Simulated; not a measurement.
## Cu3Pt: levels along high-symmetry lines

```
Cu Pt
1.0
     3.71000    0.00000    0.00000
     0.00000    3.71000    0.00000
     0.00000    0.00000    3.71000
Cu Pt
3 1
Direct
  0.00000 0.50000 0.50000
  0.50000 0.00000 0.50000
  0.50000 0.50000 0.00000
  0.00000 0.00000 0.00000
```

Atoms are numbered in the order listed.

The cell is COD entry 5910117, as deposited and not checked against the literature; nothing was relaxed. It differs from other determinations.

Spin polarisation is left out, and whether a magnetic state lies lower isn't shown here.

No spin–orbit coupling, which matters for the heavy atoms here.

Theory: DFT, PBE, all-electron LAPW, scalar-relativistic.

Settings: a Γ-centred 11×11×11 k mesh, Fermi–Dirac smearing of 0.05 eV, basis error target 1 meV/atom, no spin polarisation.

Points in fractions of the reciprocal vectors of this cell: Γ (0, 0, 0), X (0, 0.5, 0), M (0.5, 0.5, 0), R (0.5, 0.5, 0.5). The path joins them by straight lines in the order Γ–X–M–Γ–R–X–R–M; legs that retrace an earlier one aren't tabulated. Energies are in eV from the Fermi level.

Q: Metal or insulator at this level of theory?

A: No gap opens: metallic or semimetallic.

Q: Tabulate bands 45 to 52, counted from the lowest band of the run, along the path.

A: 
```
k (1/Å)  point  band 45  band 46  band 47  band 48  band 49  band 50  band 51  band 52
   0.00      Γ    -0.64    -0.64    -0.08    -0.08    -0.08     1.88     1.88     1.88
   0.21           -0.76    -0.70    -0.49    -0.49    -0.09     0.99     2.54     2.54
   0.42           -1.15    -1.03    -1.03    -0.86    -0.42    -0.10     3.85     3.85
   0.64           -1.46    -1.46    -1.18    -1.15    -1.00    -0.12     5.38     5.38
   0.85      X    -1.75    -1.57    -1.44    -1.15    -1.05    -0.13     6.67     6.67
   1.06           -1.77    -1.37    -1.31    -1.19    -1.03    -0.33     5.21     5.57
   1.27           -1.79    -1.40    -1.29    -0.81    -0.79    -0.77     3.18     3.72
   1.48           -1.80    -1.60    -1.41    -1.24    -0.35    -0.31     1.58     2.35
   1.69      M    -1.80    -1.78    -1.46    -1.46    -0.03    -0.03     0.84     1.78
   1.99           -1.66    -1.44    -1.29    -1.18    -0.81     0.21     1.29     3.24
   2.29           -1.39    -1.16    -1.07    -0.96    -0.70     0.86     1.52     5.28
   2.59           -1.03    -0.80    -0.80    -0.58    -0.26     1.55     1.75     3.08
   2.89      Γ    -0.64    -0.64    -0.08    -0.08    -0.08     1.88     1.88     1.88
   3.26           -1.21    -0.91    -0.91    -0.53    -0.53     2.12     2.12     2.19
   3.62           -1.44    -1.44    -1.24    -0.71    -0.71     2.02     2.02     2.10
   3.99           -1.27    -1.12    -1.12    -0.74    -0.74     1.07     1.09     1.09
   4.36      R    -0.73    -0.73    -0.73    -0.49    -0.49    -0.38    -0.38    -0.38
   4.66           -1.30    -0.99    -0.79    -0.76    -0.48    -0.29     0.91     1.30
   4.96           -1.35    -1.04    -0.95    -0.92    -0.83    -0.60     2.93     3.39
   5.26           -1.38    -1.37    -1.26    -1.16    -1.05    -0.47     5.29     5.50
   5.56      X    -1.75    -1.57    -1.44    -1.15    -1.05    -0.13     6.67     6.67
   6.75      R    -0.73    -0.73    -0.73    -0.49    -0.49    -0.38    -0.38    -0.38
   6.96           -1.33    -0.85    -0.85    -0.60    -0.22    -0.22     0.24     0.43
   7.18           -1.47    -1.06    -1.06    -0.91    -0.09    -0.09     0.76     1.10
   7.39           -1.66    -1.35    -1.31    -1.31    -0.04    -0.04     0.83     1.61
   7.60      M    -1.80    -1.78    -1.46    -1.46    -0.03    -0.03     0.84     1.78
```

The run behind this (4 atoms in its input) took 3.2 min of wall time on one thread (processor not recorded). The program was a development build.
